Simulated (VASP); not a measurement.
# Mg2Sn (Fm-3m) in VASP: elastic constants with LDA

Aim: the elastic constants of Mg2Sn with LDA.

Everything below comes from runs of VASP 6.6.1. Logs are shortened: lines on timing, memory, paths and dates and some standing lists are left out, and cuts for length are marked.

## 1. The cell of the first run

It takes space group Fm-3m (No. 225, cubic). Conventional cell: a = 6.664 Å, b = 6.664 Å, c = 6.664 Å, α = 90.00°, β = 90.00°, γ = 90.00°. Mg (site symmetry -43m) has 4 Sn at 2.89 Å and 6 Mg at 3.33 Å within 3.8 Å. Sn (site symmetry m-3m) has 8 Mg at 2.89 Å within 3.8 Å.

## 2. Elastic constants, LDA

File INCAR:

```
PREC = Accurate
ENCUT = 600
EDIFF = 1E-8
ISMEAR = 1
SIGMA = 0.25
LREAL = False
LASPH = True
NELM = 120
ALGO = Normal
ISIF = 3
LWAVE = False
LCHARG = False
GGA = CA
NBANDS = 16
IBRION = 6
NFREE = 2
POTIM = 0.015
NSW = 1
GGA_COMPAT = False
KPAR = 4
```

File KPOINTS:

```
Automatic mesh
0
Gamma
  16 16 16
```

File POSCAR:

```
Mg2Sn
1.0
    0.0000000000      3.3318395362      3.3318395362
    3.3318395362      0.0000000000      3.3318395362
    3.3318395362      3.3318395362      0.0000000000
Mg Sn
2 1
Direct
    0.2500000000      0.2500000000      0.2500000000
    0.7500000000      0.7500000000      0.7500000000
    0.0000000000      0.0000000000      0.0000000000
```

Potentials or basis: VASP PAW LDA potentials, release 64 (Mg, Sn_d).

Command:

```sh
$ cat potpaw_LDA.64/Mg/POTCAR potpaw_LDA.64/Sn_d/POTCAR > POTCAR
$ mpirun -np 4 vasp_std > vasp.out
```

OUTCAR:

```text
PREC = Accurate
   ENCUT = 600
   EDIFF = 1E-8
   ISMEAR = 1
   LREAL = False
   LASPH = True
   NELM = 120
   ISIF = 3
   GGA = CA
   IBRION = 6
   NFREE = 2
   POTIM = 0.015
   NSW = 1

 ion  position               nearest neighbor table
   1  0.250  0.250  0.250-   3 2.89   3 2.89   3 2.89   3 2.89   2 3.33   2 3.33   2 3.33   2 3.33
                             2 3.33   2 3.33
   2  0.750  0.750  0.750-   3 2.89   3 2.89   3 2.89   3 2.89   1 3.33   1 3.33   1 3.33   1 3.33
                             1 3.33   1 3.33
   3  0.000  0.000  0.000-   2 2.89   2 2.89   2 2.89   1 2.89   2 2.89   1 2.89   1 2.89   1 2.89

  LATTYP: Found a face centered cubic cell.
 ALAT       =     6.6636790724

  Lattice vectors:

 A1 = (   0.0000000000,   3.3318395362,   3.3318395362)
 A2 = (   3.3318395362,   0.0000000000,   3.3318395362)
 A3 = (   3.3318395362,   3.3318395362,   0.0000000000)

Analysis of symmetry for initial positions (statically):
[... 33 lines left out ...]
                                     Primitive cell

  volume of cell :      73.9745

  direct lattice vectors                    reciprocal lattice vectors
     0.000000000  3.331839536  3.331839536    -0.150067251  0.150067251  0.150067251
     3.331839536  0.000000000  3.331839536     0.150067251 -0.150067251  0.150067251
     3.331839536  3.331839536  0.000000000     0.150067251  0.150067251 -0.150067251

  length of vectors
     4.711932660  4.711932660  4.711932660     0.259924103  0.259924103  0.259924103

  position of ions in fractional coordinates (direct lattice)
     0.250000000  0.250000000  0.250000000
     0.750000000  0.750000000  0.750000000
     0.000000000  0.000000000  0.000000000

  ion indices of the primitive-cell ions
   primitive index   ion index
                 1           1
                 2           2
                 3           3

----------------------------------------------------------------------------------------

 KPOINTS: Automatic mesh

Automatic generation of k-mesh.
 Grid dimensions read from file:
 generate k-points for:   16   16   16

 Generating k-lattice:

  Cartesian coordinates                     Fractional coordinates (reciprocal lattice)
    -0.009379203  0.009379203  0.009379203     0.062500000  0.000000000  0.000000000
     0.009379203 -0.009379203  0.009379203     0.000000000  0.062500000  0.000000000
     0.009379203  0.009379203 -0.009379203     0.000000000  0.000000000  0.062500000

  Length of vectors
     0.016245256  0.016245256  0.016245256

  Shift w.r.t. Gamma in fractional coordinates (k-lattice)
     0.000000000  0.000000000  0.000000000

 Subroutine IBZKPT returns following result:
 ===========================================

 Found    145 irreducible k-points:

 Following reciprocal coordinates:
            Coordinates               Weight
  0.000000  0.000000  0.000000      1.000000
  0.062500  0.000000  0.000000      8.000000
  0.125000  0.000000  0.000000      8.000000
  0.187500  0.000000  0.000000      8.000000
  0.250000  0.000000  0.000000      8.000000
  0.312500  0.000000  0.000000      8.000000
[... 16 lines left out ...]
 -0.125000  0.062500  0.000000     24.000000
 -0.062500  0.062500  0.000000     12.000000
 [... further k-points ...]
   k-points           NKPTS =    145   k-points in BZ     NKDIM =    145   number of bands    NBANDS=     16
   number of dos      NEDOS =    301   number of ions     NIONS =      3
   total plane-waves  NPLWV =  64000
   dimension x,y,z NGX =    40 NGY =   40 NGZ =   40
   dimension x,y,z NGXF=    80 NGYF=   80 NGZF=   80
   ions per type =               2   1
[... 58 lines left out ...]
  ext. energy  EPLUGINS =         0.00000000
  ---------------------------------------------------
  free energy    TOTEN  =        -8.93772628 eV

  energy without entropy =       -8.94003749  energy(sigma->0) =       -8.93849668

------------------------ aborting loop because EDIFF is reached ----------------------------------------

  FORCE on cell =-STRESS in cart. coord.  units (eV):
  Direction    XX          YY          ZZ          XY          YZ          ZX
  --------------------------------------------------------------------------------------
  -------------------------------------------------------------------------------------
  Total       -0.1280012     -0.1280012     -0.1280012      0.0000000      0.0000000      0.0000000
  in kB       -2.7723135     -2.7723135     -2.7723135      0.0000000      0.0000000      0.0000000
  external PRESSURE =      -2.7723135 kB  Pullay stress =       0.0000000 kB
[... 92 lines left out ...]
  FREE ENERGIE OF THE ION-ELECTRON SYSTEM (eV)
  ---------------------------------------------------
  free  energy   TOTEN  =        -8.9353385197 eV

  energy  without entropy=       -8.9376456472  energy(sigma->0) =       -8.93610756

[... ionic steps 4 to 14 ...]

--------------------------------------- Ionic step       15  -------------------------------------------

 number of electron      17.9999999 magnetization

------------------------ aborting loop because EDIFF is reached ----------------------------------------
[... 69 lines left out ...]
--------------------------------------- Ionic step       17  -------------------------------------------

 number of electron      18.0000000 magnetization

 Free energy of the ion-electron system (eV)
  ---------------------------------------------------
  ext. energy  EPLUGINS =         0.00000000
  ---------------------------------------------------
  free energy    TOTEN  =        -8.93717851 eV

  energy without entropy =       -8.93949000  energy(sigma->0) =       -8.93794900

 E-fermi :   4.3660     XC(G=0):  -9.1373

 val. band max:        4.3619962188   @ k =  -0.0625   0.0625   0.0000
 cond. band min:       4.3874087798   @ k =   0.0000   0.0000   0.0000
 fundamental gap:      0.0254125610
 Fermi energy:         4.3660071087

 k-point     1 :       0.0000    0.0000    0.0000
  band No.  band energies     occupation
      1     -16.5269      2.00000
      2     -16.5268      2.00000
      3     -16.5268      2.00000
      4     -16.4822      2.00000
      5     -16.4822      2.00000
      6      -4.9456      2.00000
[... 433 lines left out ...]
      3     -16.5262      2.00000
      4     -16.4823      2.00000
      5     -16.4821      2.00000
      6      -4.8576      2.00000
[... 8 lines left out ...]
     15       9.1449     -0.00000
     16       9.3862      0.00000

 [... further k-points ...]
[... 5 lines left out ...]
  --------------------------------------------------------------------------------------
  -------------------------------------------------------------------------------------
  Total       -0.1282865     -0.1270214     -0.1270214      0.0000000      0.0000000      0.0000000
  in kB       -2.7784930     -2.7510920     -2.7510920      0.0000000      0.0000000      0.0000000
  external PRESSURE =      -2.7602257 kB  Pullay stress =       0.0000000 kB
[... 18 lines left out ...]
  FREE ENERGIE OF THE ION-ELECTRON SYSTEM (eV)
  ---------------------------------------------------
  free  energy   TOTEN  =        -8.9371785055 eV

  energy  without entropy=       -8.9394900017  energy(sigma->0) =       -8.93794900

 INTERNAL STRAIN TENSORS FROM STRAINED CELLS
 ============================================

 INTERNAL STRAIN TENSOR FOR ION    1 for displacements in x,y,z  (eV/Angst):
          X           Y           Z          XY          YZ          ZX
  --------------------------------------------------------------------------------
  x    -0.00000    -0.00000    -0.00000    -0.00000    -2.54489    -0.00000
  y     0.00000     0.00000    -0.00000     0.00000     0.00000    -2.54490
  z     0.00000    -0.00000     0.00000    -2.54476    -0.00000    -0.00000

 INTERNAL STRAIN TENSORS FROM DISPLACED ATOMS
 ============================================

 INTERNAL STRAIN TENSOR FOR ION    1 for displacements in x,y,z  (eV/Angst):
          X           Y           Z          XY          YZ          ZX
  --------------------------------------------------------------------------------
  x     0.00000    -0.00000    -0.00000     0.00000    -2.53020     0.00000
  y    -0.00000     0.00000    -0.00000     0.00000     0.00000    -2.53020
  z    -0.00000    -0.00000     0.00000    -2.53020     0.00000     0.00000

 INTERNAL STRAIN TENSOR FOR ION    3 for displacements in x,y,z  (eV/Angst):
          X           Y           Z          XY          YZ          ZX
  --------------------------------------------------------------------------------
  x     0.00000     0.00000     0.00000     0.00000     0.00000     0.00000
  y     0.00000     0.00000     0.00000     0.00000     0.00000     0.00000
  z     0.00000     0.00000     0.00000     0.00000     0.00000     0.00000

 Eigenvectors and eigenvalues of the dynamical matrix
 ----------------------------------------------------

   1 f  =    6.648458 THz    41.773495 2PiTHz  221.768696 cm-1    27.495802 meV
             X         Y         Z           dx          dy          dz
      1.665920  1.665920  1.665920     0.188187   -0.169024    0.660316
      4.997759  4.997759  4.997759    -0.188187    0.169024   -0.660316
      0.000000  0.000000  0.000000    -0.000000    0.000000    0.000000
[... 43 lines left out ...]
   9 f/i=    0.002698 THz     0.016954 2PiTHz    0.090009 cm-1     0.011160 meV
             X         Y         Z           dx          dy          dz
      1.665920  1.665920  1.665920     0.380857    0.000000    0.000000
      4.997759  4.997759  4.997759     0.380857   -0.000000   -0.000000
      0.000000  0.000000  0.000000     0.842553   -0.000000    0.000000

--------------------------------------------------------------------------------------------------------

 ELASTIC MODULI CONTR FROM IONIC RELAXATION (kBar)
 Direction    XX          YY          ZZ          XY          YZ          ZX
 --------------------------------------------------------------------------------
 XX          -0.0000      0.0000      0.0000     -0.0000      0.0000     -0.0000
 YY           0.0000     -0.0000      0.0000     -0.0000     -0.0000      0.0000
 ZZ           0.0000      0.0000     -0.0000      0.0000     -0.0000     -0.0000
 XY          -0.0000     -0.0000      0.0000    -63.0858     -0.0000     -0.0000
 YZ           0.0000     -0.0000     -0.0000     -0.0000    -63.0858      0.0000
 ZX          -0.0000      0.0000     -0.0000     -0.0000      0.0000    -63.0858
 --------------------------------------------------------------------------------

 TOTAL ELASTIC MODULI (kBar)
 Direction    XX          YY          ZZ          XY          YZ          ZX
 --------------------------------------------------------------------------------
 XX         818.9162    293.5754    293.5754     -0.0000      0.0000     -0.0000
 YY         293.5754    818.9162    293.5754      0.0000      0.0000     -0.0000
 ZZ         293.5754    293.5754    818.9162      0.0000     -0.0000     -0.0000
 XY          -0.0000      0.0000      0.0000    351.2760     -0.0000     -0.0000
 YZ           0.0000      0.0000     -0.0000     -0.0000    351.2760      0.0000
 ZX          -0.0000     -0.0000     -0.0000     -0.0000      0.0000    351.2760
 --------------------------------------------------------------------------------
```

It took 28 min on 4 MPI ranks of Intel Xeon 6975P-C (Granite Rapids), shared host; peak memory 2.4 GiB.

Results:

```yaml
Elastic_constants_C11_C12_C44: 82, 29, 35 GPa
Voigt_bulk_modulus: 47 GPa
Highest_phonon_frequency_at_Γ_LO-TO_splitting_left_out: 222 cm⁻¹
```

Phonon frequencies in cm⁻¹ (negative: imaginary):
| q point | frequencies |
| --- | --- |
| (0.000, 0.000, 0.000) | 0 0 0 196 196 196 222 222 222 |

Elastic tensor in Voigt notation (GPa, in the Cartesian axes of the cell as first typed):
```
82 29 29  0  0  0
29 82 29  0  0  0
29 29 82  0  0  0
 0  0  0 35  0  0
 0  0  0  0 35  0
 0  0  0  0  0 35
```

Clamped-ion elastic tensor (GPa):
```
82 29 29  0  0  0
29 82 29  0  0  0
29 29 82  0  0  0
 0  0  0 41  0  0
 0  0  0  0 41  0
 0  0  0  0  0 41
```

Caveat: spin-orbit coupling is left out, which moves the levels of the heavy elements.
